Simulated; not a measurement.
## CsS: settings compared

input.yaml:

```yaml
crystal:
  lattice:
    - [-3.51781563, 4.83749962, 2.63232428]
    - [3.51781563, -4.83749962, 2.63232428]
    - [3.51781563, 4.83749962, -2.63232428]
  atoms:
    - { symbol: Cs, position: [0.7187, 0.5, 0.2187] }
    - { symbol: Cs, position: [0.2813, 0.5, 0.7813] }
    - { symbol: S, position: [0.0, 0.1505, 0.1505] }
    - { symbol: S, position: [0.0, 0.8495, 0.8495] }
  symmetry: { tolerance: 0.0003 }
kpoints:
  mp_grid: { grid: [4, 4, 4], shift: [0, 0, 0] }
magnetization:
  spin_polarized: false
scf:
  occupations: { method: methfessel_paxton, width: 0.0165 }
hamiltonian:
  pseudopotentials: { kind: paw }
  xc: r2scan
basis:
  ecutwfc: 500
output:
  forces: true
  stress: true
  eigenvalues: true
  write_density: true
  write_potential: true
  elf: true
  volumetric_format: npy
```

The command:

```bash
dft run input.yaml --threads 1 --pin off --max-ram 2560MiB --backend cpu --events-out ev --progress --plain --runs-dir out
```

Origin of the cell: a database entry, scaled a little.

Output of this run (shortened):

```
Pseudopotentials: kind: paw
Pseudopotential: Cs, paw, valence charge 9, recommended cutoff 500 eV (meta_gga), Cs.paw
Pseudopotential: S, paw, valence charge 6, recommended cutoff 500 eV (meta_gga), S.paw
Functional definition: r2SCAN
  exchange = r2scan_x(k0 = k0, k1 = k1, a1 = a1)
  correlation = r2scan_c
Crystal: 4 atoms, lattice volume = 179.182 Å³
Basis set: ecut = 500 eV, 4513 PW (Γ), exchange–correlation on 192×192×192 points (64 copies of the dense FFT grid, shifted against one another)
Bands: 19, of which v1, the nominal top of the filled ones, is band 15 counted from 1 (14 counted from 0)
Symmetry: 8 space group operations
Space group: Immm (ITA 71), of the structure as read, at distance tolerance 1.7e-3 Å
[… 7 lines left out …]
Initial density: superposition of atomic densities (neutral atoms: chi_scale 0, normalization atom), corrected by the library's trained network
Functional: x = r2scan, c = r2scan; τ floored in thin density (d = 2e-4 eV/Å³)
SCF iter   1: F=—  HF=-13187.917072 eV  Δρ=3.36e-3  dr2=1.61e-2  dr2_τ=1.78e-2
SCF iter   2: F=—  HF=-13187.962656 eV  S|Δr|=    0.00e0  Δρ=1.73e-3  dr2=3.98e-3  dr2_τ=1.96e-4
SCF iter   3: F=—  HF=-13187.962212 eV  S|Δr|=    0.00e0  Δρ=2.85e-4  dr2=1.16e-4  dr2_τ=2.03e-5
SCF iter   4: F=—  HF=-13187.962266 eV  S|Δr|=    0.00e0  Δρ=7.23e-5  dr2=8.24e-6  dr2_τ=6.34e-7
SCF iter   5: F=—  HF=-13187.962270 eV  S|Δr|=    0.00e0  Δρ=1.24e-5  dr2=4.09e-7  dr2_τ=1.77e-8
SCF iter   6: F=-13187.962271 eV  HF=-13187.962271 eV  S|Δr|=    0.00e0  Δρ=2.52e-6  dr2=2.01e-8  dr2_τ=8.03e-10
SCF 1 converged in 6 iterations: F = -13187.962271 eV  dr2 = 2.01e-8
SCF converged after 6 iterations
Stability not checked: this state was not tested for a lower state beside it, because cold or Methfessel-Paxton smearing, or corrected tetrahedra, fill the levels in a way that the test cannot read (fill_not_monotonic; […]
Free energy (F): -13187.962271 eV
Harris-Foulkes:  -13187.962271 eV  (|F-HF|=3.28e-8)
Internal energy: -13187.962271 eV  (E = F + TS)
E sigma→0 (E₀):  -13187.962271 eV
Fermi energy:    4.396206 eV
--- Per-component energies (eV) ---
  E_band       = -162.374798
  E_kinetic    = 498.774741
  E_local      = -1008.502903  (includes V_loc(G=0)·N_el)
  E_nonlocal   = 114.692249
  E_hartree    = 362.908078
  E_xc         = -509.618283
  E_vxc        = -466.610713  (∫ρ·V_xc dr)
  E_paw        = -11405.314181  (= ΣΔE_a)
  E_vpaw       = -49.431653  (= ΣTr[D̂ρ^β])
  E_aug_tail   = 0.000001  (compensation charges beyond the density's cutoff)
  E_vtau       = 22.889322  (kinetic-family band-sum trace: ∫τ·v_τ [+ j·A + Jᵃ·Aᵃ] dr)
  E_ewald      = -1240.782200
  E_core_change = -0.119775  (= ΣΔE_core)
  E_smearing   = -0.000000  (= −TS)
  Σ components = -13187.962271   (vs F -13187.962271, Δ=0.00e0)
--- Forces (eV/Å), atoms counted from 1 ---
  atom   1  Cs     0.000000    -0.008492     0.000000
  atom   2  Cs     0.000000     0.008492     0.000000
  atom   3  S      0.065328     0.000000     0.000000
  atom   4  S     -0.065328     0.000000     0.000000
  max |Σ_I F_I| component: 0.00e0 eV/Å
--- Stress (GPa, compression-positive) ---
       -0.018396       0.000000       0.000000
        0.000000      -1.218418       0.000000
        0.000000       0.000000      -0.388967
  P = ⅓ Tr σ = -0.5419 GPa (-5.419 kbar)
```

The same input was run again with these changes:

1. `kpoints.mp_grid.shift` [0, 0, 0] → [0.5, 0.5, 0.5]
2. `magnetization` { spin_polarized: false } → { spin_polarized: true } (starts: small); typed moments: Cs1 0.2, Cs2 0.2, S3 0.2, S4 0.2
3. `scf.mixing.algorithm` default → msr1; `scf.mixing.beta` default → 0.05; `scf.mixing.ndim` default → 8
4. `scf.algorithm` default → direct_min; `scf.occupations.method` methfessel_paxton → cold; `scf.occupations.width` 0.0165 → 0.15

| run | end | SCF iterations | P (GPa) | max force component (eV/Å) | gap on mesh (eV) | moment (μB) | ΔE(σ→0) (meV/atom) |
| --- | --- | --- | --- | --- | --- | --- | --- |
| base | converged | 6 | -0.54 | 0.065 | 2.05 | – | 0 |
| 1 | converged | 6 | -0.54 | 0.065 | 2.21 | – | 0.00 |
| 2 | converged | 16 | -0.54 | 0.065 | 2.05 | 0.00 | 0.00 |
| 3 | converged | 8 | -0.54 | 0.065 | 2.05 | – | 0.00 |
| 4 | converged | 8 | -0.54 | 0.065 | 2.05 | – | 0.00 |

Energies are compared only where functional, datasets, charge and starting cell are the same.

Run 2: a starting moment was lost.

The base run ran for 15 s of wall time on 1 CPU thread(s) of a shared host, from the program's own first density.
